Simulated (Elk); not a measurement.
# Ta2C: other settings in Elk

Aim: repeat a run on Ta2C with other settings (swidth 0.004, lorbcnd True) and see what moves. The runs shown use Elk.

Method: DFT, PBE, all-electron APW+lo, core hole, Dirac cores, scalar-relativistic bands, in Elk 11.2.3 with local patches.

2 further runs of the same task are left out: 2 for a known fault of the program.

### Step 1. The system as given

It takes space group P-3m1 (No. 164, trigonal). The conventional cell has a = 3.106 Å, b = 3.106 Å, c = 4.946 Å, α = 90.00°, β = 90.00°, γ = 120.00°. Ta (site symmetry 3m) is surrounded by 3 C at 2.18 Å. C (site symmetry -3m) has 6 Ta at 2.18 Å as nearest neighbours.

As a file:

```cif
data_structure
_symmetry_space_group_name_H-M 'P-3m1'
_symmetry_Int_Tables_number 164
_cell_length_a 3.1059
_cell_length_b 3.1059
_cell_length_c 4.9464
_cell_angle_alpha 90.000
_cell_angle_beta 90.000
_cell_angle_gamma 120.000
_cell_volume 41.32
loop_
_atom_site_label
_atom_site_type_symbol
_atom_site_symmetry_multiplicity
_atom_site_Wyckoff_symbol
_atom_site_fract_x
_atom_site_fract_y
_atom_site_fract_z
_atom_site_occupancy
Ta1 Ta 2 d 0.33333 0.66667 0.25201 1
C1 C 1 a 0.00000 0.00000 0.00000 1
```

The file gives the conventional cell by its symmetry; the runs use the cell typed in the input.

Elk's input and logs are in atomic units (hartree, bohr).

Atoms are numbered in the order of the input: Ta1, Ta2, C3.

### Step 2. Reference

The input, elk.in:

```
tasks
  0

xctype
  20

rgkmax
  7.0

gmaxvr
  12.0

lmaxapw
  8

lmaxo
  6

lmaxi
  3

nrmtscf
  1.5

nempty
  5

epspot
  1e-06

epsengy
  1e-05

maxscl
  120

lradstp
  4

swidth
  0.003

sppath
  './'

avec
  5.86930037048 0.00000000000 0.00000000000
  -2.93465018524 5.08296322325 0.00000000000
  0.00000000000 0.00000000000 9.34734130285

atoms
  2
  'Ta.in'
  2
  0.333333333000 0.666666667000 0.252010000000   0.000 0.000 0.000
  0.666666667000 0.333333333000 0.747990000000   0.000 0.000 0.000
  'C_h1.in'
  1
  0.000000000000 0.000000000000 0.000000000000   0.000 0.000 0.000

ngridk
  9 9 5
```

The input, Ta.in:

```
 'Ta'                                       : spsymb
 'tantalum'                                 : spname
  -73.0000                                  : spzn
   329847.8435                              : spmass
  0.234082E-06    2.3800    44.8877    700    : rminsp, rmt, rmaxsp, nrmt
  21                                        : nstsp
   1   0   1   2.00000  T                   : nsp, lsp, ksp, occsp, spcore
   2   0   1   2.00000  T
   2   1   1   2.00000  T
   2   1   2   4.00000  T
   3   0   1   2.00000  T
   3   1   1   2.00000  T
   3   1   2   4.00000  T
   3   2   2   4.00000  T
   3   2   3   6.00000  T
   4   0   1   2.00000  T
   4   1   1   2.00000  T
   4   1   2   4.00000  T
   4   2   2   4.00000  T
   4   2   3   6.00000  T
   4   3   3   6.00000  F
   4   3   4   8.00000  F
   5   0   1   2.00000  F
   5   1   1   2.00000  F
   5   1   2   4.00000  F
   5   2   2   3.00000  F
   6   0   1   2.00000  F
   1                                        : apword
    0.1500   0  F                           : apwe0, apwdm, apwve
   0                                        : nlx
   7                                        : nlorb
   0   2                                    : lorbl, lorbord
    0.1500   0  F                           : lorbe0, lorbdm, lorbve
    0.1500   1  F
   1   2                                    : lorbl, lorbord
    0.1500   0  F                           : lorbe0, lorbdm, lorbve
    0.1500   1  F
   2   2                                    : lorbl, lorbord
    0.1500   0  F                           : lorbe0, lorbdm, lorbve
    0.1500   1  F
   3   2                                    : lorbl, lorbord
    0.1500   0  F                           : lorbe0, lorbdm, lorbve
    0.1500   1  F
   3   2                                    : lorbl, lorbord
    0.1500   0  F                           : lorbe0, lorbdm, lorbve
   -0.8655   0  T
   0   2                                    : lorbl, lorbord
    0.1500   0  F                           : lorbe0, lorbdm, lorbve
   -2.6690   0  T
   1   2                                    : lorbl, lorbord
    0.1500   0  F                           : lorbe0, lorbdm, lorbve
   -1.3498   0  T
```

The input, C_h1.in:

```
 'C_h1'    : spsymb
 'carbon'                                   : spname
  -6.0000    : spzn
   21894.16674                              : spmass
  0.816497E-06    1.5300    39.9481    300    : rminsp, rmt, rmaxsp, nrmt
   4                                        : nstsp
   1   0   1   1.00000  T    : nsp, lsp, ksp, occsp, spcore
   2   0   1   2.00000  F
   2   1   1   1.00000  F
   2   1   2   2.00000  F
   1                                        : apword
    0.1500   0  F                           : apwe0, apwdm, apwve
   0                                        : nlx
   3                                        : nlorb
   0   2                                    : lorbl, lorbord
    0.1500   0  F                           : lorbe0, lorbdm, lorbve
    0.1500   1  F
   1   2                                    : lorbl, lorbord
    0.1500   0  F                           : lorbe0, lorbdm, lorbve
    0.1500   1  F
   0   2                                    : lorbl, lorbord
    0.1500   0  F                           : lorbe0, lorbdm, lorbve
   -0.5012   0  T
```

Started as:

```console
$ OMP_NUM_THREADS=1 elk
```

### Step 3. With swidth 0.004, lorbcnd True

elk.in: that of step 2 with these lines changed.

```diff
@@ -40,3 +40,6 @@
 swidth
-  0.003
+  0.004
+
+lorbcnd
+  .true.
```

Ta.in is that of step 2.

C_h1.in is that of step 2.

(Steps that only read results are left out.)

What does the calculation give? Wanted: change of total energy; largest change of a sphere charge; gap.

**Answer**, as computed:

| quantity | value |
| --- | --- |
| change of total energy | -12.2 meV/atom |
| largest change of a sphere charge | 0.001 e |
| gap | none → none |

What this shows: The total energy moves by -12.2 meV/atom. Sphere charges move by at most 0.001 e. More than one setting changed, so the shift can have more than one cause.

Of two timed runs behind this (inputs of 3 atoms), the shorter took 44 s of wall time and the longer 61 s, on one thread of AMD EPYC 7R43 (Zen 3). The hosts were shared with other jobs, which can slow a run.
